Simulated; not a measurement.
Input and command of a calculation (plane waves; scalar-relativistic PAW potentials unless the input names others):

```yaml
crystal:
  lattice:
    - [4.2307150468, 0.0, 0.0]
    - [0.0, 4.2307150468, 0.0]
    - [0.0, 0.0, 4.4069948404]
  atoms:
    - { symbol: Al, position: [0.5, 0.5, 0.0] }
    - { symbol: Al, position: [0.5, 0.0, 0.5] }
    - { symbol: Al, position: [0.0, 0.5, 0.5] }
    - { symbol: Ga, position: [0.0, 0.0, 0.0] }
    - { symbol: "N", position: [0.7447077174, 0.7447077174, 0.2552922826] }
    - { symbol: "N", position: [0.7447077174, 0.2552922826, 0.7447077174] }
    - { symbol: "N", position: [0.2552922826, 0.7447077174, 0.7447077174] }
    - { symbol: "N", position: [0.2552922826, 0.2552922826, 0.2552922826] }
basis:
  ecutwfc: 420
kpoints:
  mp_grid: { grid: [6, 6, 6] }
hamiltonian:
  xc: pbesol
scf:
  max_iter: 100
output:
  forces: true
  eigenvalues: true
  stress: true
```

```bash
dft run input.yaml --threads 2 --pin off --max-ram 5120MiB --backend cpu --events-out ev --progress --plain --runs-dir out
```

Q: Will this input run?

A: The program refuses it, because of no occupation method (scf.occupations: {"method": "gaussian", "width": 0.05} → not typed). With the sound run's settings it is accepted.

Abridged log:
```
Error: YAML parse error: `scf.occupations.method` is required: fixed only where the cell keeps a band gap throughout the run, explicit beside scf.occupations.values (under evaluate: without them), else a smearing such as fermi_dirac (scf.occupations.width is optional; its entry in the input reference gives the default)
```